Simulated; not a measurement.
# SnP: elastic constants, part 2 of 3

This session takes SnP and sets out to find the equilibrium cell, relax to small forces and stress and get the elastic tensor.

DFT PBEsol, scalar-relativistic, plane waves, PAW.

## 4. Relaxing to 0.001 eV/Å, with the smearing for a metal

Response functions are second derivatives at a minimum, so forces and stress are first brought close to zero on the mesh and occupations that the response runs use.

The input, input.yaml:

```yaml
crystal:
  lattice:
    - [0.0, 2.7565468357, 2.7565468357]
    - [2.7565468357, 0.0, 2.7565468357]
    - [2.7565468357, 2.7565468357, 0.0]
  atoms:
    - { symbol: Sn, position: [0.5, 0.5, 0.5] }
    - { symbol: P, position: [0.0, 0.0, 0.0] }
basis:
  ecutwfc: 420
kpoints:
  mp_grid: { grid: [14, 14, 14] }
hamiltonian:
  xc: pbesol
scf:
  occupations: { method: fermi_dirac, width: 0.15 }
output:
  forces: true
  stress: true
  eigenvalues: true
relax:
  adjacent_minimum: "off"
  f_tol: 0.001
  max_steps: 60
  cell: { stress_tol: 0.01 }
```

Started as:

```console
dft run input.yaml --threads 1 --pin off --max-ram 2560MiB --backend cpu --events-out ev --progress --plain --runs-dir out
```

The log of the run, shortened:

```text
Warning: RAYON_NUM_THREADS=1 ignored (pool sized by the plan → 1); use --threads N
[...]
Pseudopotentials: kind: paw
Pseudopotential: Sn, paw, valence charge 14, recommended cutoff 420 eV (normal), Sn.paw
Pseudopotential: P, paw, valence charge 5, recommended cutoff 420 eV (normal), P.paw
Functional definition: PBEsol
[...]
Crystal: 2 atoms, lattice volume = 41.892 Å³
[...]
  F+E_penalty+E_count = -6689.97642327 eV   max|allowed force component| = 2.330e-29 eV/Å   (the final SCF, on the basis selected at the relaxed cell)
  cell:  # Å, volume = 41.9378 Å³
    - [2.038148813158236e-34, 2.757560490492194, 2.757560490492194]
    - [2.757560490492194, 3.948913325494083e-34, 2.757560490492194]
    - [2.757560490492194, 2.757560490492194, -2.929838918914964e-34]
  atoms:
    - { symbol: Sn, position: [0.5, 0.5, 0.5] }
    - { symbol: P, position: [-5.230964038882533e-37, 3.866364724294236e-37, 4.7760976006478215e-37] }
```

Run time: 15 s. Hardware: 1 thread of an Arm CPU, shared host; peak memory 0.35 GiB.

The steps of the relaxation:

| step | E - E(step 1) (eV/cell) | largest force component (eV/Å) | pressure (GPa) | volume (Å³) |
| --- | --- | --- | --- | --- |
| 1 | 0.0000 | 0.0000 | 0.09 | 41.89 |
| 2 | 0.0000 | 0.0000 | -0.07 | 41.97 |
| 3 | 0.0000 | 0.0000 | 0.00 | 41.94 |
| 4 | 0.0000 | 0.0000 | 0.00 | 41.94 |

Step 1 is the start. Step 4 repeats the geometry before it on a plane-wave basis chosen anew for that cell, so its energy need not be comparable with the rows above.

Lengths and angles in the start's conventional setting:

|  | before | after | change |
| --- | --- | --- | --- |
| a (Å) | 5.513 | 5.515 | 0.0 % |
| b (Å) | 5.513 | 5.515 | 0.0 % |
| c (Å) | 5.513 | 5.515 | 0.0 % |
| volume (Å³/atom) | 20.95 | 20.97 | +0.1 % |
| shortest distance (Å) | 2.757 | 2.758 | 0.0 % |
| space group (0.01 Å) | Fm-3m | Fm-3m | same |

Forces and stress were held to the start's 48 operations: a distortion of lower symmetry was not tested.

(Continued in part 3 of 3.)
